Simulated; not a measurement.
## ScPd (Pm-3m), a sublattice moved along a line

The calculation used DFT PBEsol, scalar-relativistic, plane waves, PAW. Cutoff 420 eV, Γ-centred 14×14×14 k-points, Gaussian smearing of 0.15 eV. No spin polarisation. Energies are free energies at this smearing, counted from the undisturbed cell; pressure is positive in compression.

Reference structure (as given, not relaxed at this level; it stands at -1.8 GPa, and it needn't be the usual structure):

```xyz
2
Lattice="3.2830 0.0000 0.0000 0.0000 3.2830 0.0000 0.0000 0.0000 3.2830" Properties=species:S:1:pos:R:3 pbc="T T T"
Sc    1.6415    1.6415    1.6415
Pd    0.0000    0.0000    0.0000
```

Every Sc atom is moved by x along the Cartesian unit vector (-0.577, -0.577, -0.577); the cell and all other atoms stay fixed. The cell is metallic on the mesh throughout.

```csv
x (Å),ΔE (meV/cell),force along x on the moved atoms (eV/Å),pressure (GPa)
-0.5000,477.3,2.35,6.6
-0.2500,99.2,0.84,0.1
0.0000,0.0,0.00,-1.8
0.0625,?,-0.19,?
0.1250,23.7,-0.38,-1.3
0.1875,?,-0.60,?
0.3125,160.7,-1.13,1.3
0.3750,241.6,-1.47,2.7
0.4375,345.7,-1.87,4.5
```

By symmetry 0.5000 repeats -0.5000, -0.3750 repeats 0.3750, 0.2500 repeats -0.2500, -0.1250 repeats 0.1250 in energy, with the opposite slope along the path.

Question: Give the withheld values.

Answer: ΔE (meV/cell) at x (Å) = 0.0625: 5.9; pressure (GPa) at x (Å) = 0.0625: -1.7; ΔE (meV/cell) at x (Å) = 0.1875: 54.3; pressure (GPa) at x (Å) = 0.1875: -0.7.

Time and hardware: 9 of the runs behind this (PBEsol single point; inputs of 2 atoms) took 5.9 to 25 s of wall time each (median 17 s), on one thread of Arm Neoverse V1. Launch command: `dft run input.yaml --threads 1 --pin off --max-ram 2560MiB --backend cpu --events-out ev --progress --plain --runs-dir out`. The hosts were shared, so the times are rough. The program was a development build.
